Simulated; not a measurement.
**AlGaN2: enthalpy against pressure**

AlGaN2, P3m1, a = 3.172 Å, c = 5.143 Å. The structure is a Materials Project entry; whether it is the stable form wasn't checked. The program: PBE, PAW, 420 eV, Γ-centred 12×12×6 mesh on 4 atoms, Gaussian smearing 0.02 eV; no spin polarisation. Cell and atoms are relaxed at each pressure, and no other structure is tried, so the rows at high pressure may lie past a change of phase. y is the enthalpy over the state at zero pressure; there V0 = 11.205 Å³/atom. The pressures are the targets, met within 0.07 GPa.

| P (GPa) | y (eV/atom) |
| --- | --- |
| -3.0 | -0.2116 |
| 0.0 | 0.0000 |
| 3.0 | 0.2081 |
| 8.0 | 0.5481 |
| 15.0 | 1.0112 |
| 30.0 | ? |
| 60.0 | 3.7296 |

Fit y = c1 P + c2 P² + c3 P³ to the other rows, say what c1 and c2 mean, and predict the missing value.

Least squares on the rows shown. y = 0.069922 P − 0.00018030 P² + 8.4888×10⁻⁷ P³. Since dH/dP = V, c1 is V0: 0.069922 eV/GPa × 160.2 = 11.202 Å³ against 11.205; c2 = −V0/(2B0) gives B0 = 194 GPa, where a Birch–Murnaghan fit to the volumes of the same runs (not shown) gives 183 GPa: a cubic over this range folds the higher terms into c2. At P = 30.0 the fit asked for gives 1.9583 eV/atom. The run gave 1.9611 eV/atom, so the fit is 0.0028 eV/atom too low, 0.071 % of the span of the series, against an rms of 0.0001 eV/atom on the fitted rows. With a term in P⁴ added, a fit to the same known rows predicts 1.9629 eV/atom, a smaller miss on the other side.

Timing: 13 of the runs behind this (inputs of 4 atoms) needed 9.6 to 45 s of wall time each (median 23 s), on one thread of Arm Neoverse V2 or Intel Xeon Platinum 8375C (Ice Lake). Among them: PBE cell relaxation, 36 s. Launch command: `dft run input.yaml --threads 1 --pin off --max-ram 2560MiB --backend cpu --events-out ev --progress --plain --runs-dir out`. The hosts were shared, so the times are rough. The program was a development build.
